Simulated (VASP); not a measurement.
**LaS: single point with PBEsol**

The system is LaS.

```xyz
2
Lattice="0.0000 2.9270 2.9270 2.9270 0.0000 2.9270 2.9270 2.9270 0.0000" Properties=species:S:1:pos:R:3 pbc="T T T"
La    0.0000    0.0000    0.0000
S     2.9270    2.9270    2.9270
```

* Program: VASP 6.6.1
* Task: single point
* Functional: PBEsol
* Potentials or basis: VASP PAW PBE potentials, release 64 (La, S)
* Cutoff: 520 eV
* k mesh: 6 × 6 × 6
* Occupations: gaussian, width 0.1 eV
* Spin: no spin polarisation

| Item | Value |
| --- | --- |
| Pressure | -2.3 GPa |
| Band gap on the k mesh | none (metal or under the smearing width) |

Levels at points of the mesh, in eV from the Fermi level:
| k point | band 5 | band 6 | band 7 | band 8 | band 9 | band 10 | band 11 | band 12 |
| --- | --- | --- | --- | --- | --- | --- | --- | --- |
| (0.00, 0.00, 0.00) | -13.97 | -3.34 | -3.34 | -3.34 | 0.05 | 0.05 | 0.05 | 1.04 |
| (0.50, 0.00, 0.00) | -12.43 | -5.88 | -4.84 | -4.84 | 1.05 | 1.47 | 1.47 | 1.83 |
| (0.50, 0.50, 0.00) | -13.86 | -3.77 | -3.39 | -3.39 | -2.02 | 1.66 | 1.67 | 1.80 |

Wall time 8.7 s on 1 thread of Intel(R) Xeon(R) 6975P-C (Granite Rapids), on a shared host, peak memory 0.18 GiB.

Caveat: the PAW data sets were made with another functional, which shifts forces and pressure a little. Spin-orbit coupling is left out, which matters for the levels of La.
